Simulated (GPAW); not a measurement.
Crystal: HfS2.

```
Hf S
1.0
     3.63966    0.00000    0.00000
    -1.81983    3.15204    0.00000
     0.00000    0.00000    6.05556
Hf S
1 2
Cartesian
  0.0000 0.0000 0.0000
  0.0000 2.1014 1.4294
  1.8198 1.0507 4.6262
```

The cell is a database's computed one.

| Property | Result |
| --- | --- |
| Program | GPAW 26.7.0 |
| Task | relaxation of cell and atoms |
| Functional | PBEsol |
| Dispersion | D4 |
| Potentials or basis | PAW data sets generated in the run's folder for this functional |
| Cutoff | 600 eV |
| Basis | pw |
| k mesh | 6 × 6 × 3 |
| Occupations | fermi-dirac, width 0.05 eV |
| Spin | no spin polarisation |

At the start: pressure -2.2 GPa; volume 23.16 Å³/atom.

Task: How do energy, volume and symmetry change on relaxing?

Result: Over 12 steps the energy falls by 13.3 meV/atom and the volume is 21.14 Å³/atom (-8.7 %); space group P-3m1 (No. 164, to 0.05 Å).

The path:
```csv
step,energy change (eV),largest force (eV/Å),pressure (GPa),volume (Å³)
1,0.0000,0.0150,-2.22,69.47
2,-0.0043,0.0652,-1.79,69.15
3,-0.0148,0.2681,0.16,67.61
4,-0.0168,0.2553,0.30,67.34
5,-0.0233,0.0788,0.17,66.34
6,-0.0241,0.0277,-0.10,66.33
7,-0.0253,0.0383,-0.50,66.29
8,-0.0274,0.1045,-0.90,66.06
9,-0.0319,0.1903,-1.36,65.22
10,-0.0361,0.2069,-1.28,64.02
11,-0.0388,0.1168,-0.69,63.49
12,-0.0398,0.0019,-0.02,63.41
```

Final structure:
```xyz
3
Lattice="3.5804 0.0000 0.0000 -1.7902 3.1007 0.0000 0.0000 0.0000 5.7113" Properties=species:S:1:pos:R:3 pbc="T T T"
Hf    0.0000    0.0000    0.0000
S     0.0000    2.0671    1.4526
S     1.7902    1.0336    4.2587
```

Caveat: the real-space grid changes only in steps as the cell moves.

Cost: the PBEsol+D4 cell relaxation behind this (3 atoms in its input) took 3.1 min on one thread of Intel Xeon 6975P-C (Granite Rapids). The host was shared with other jobs, which can slow a run.
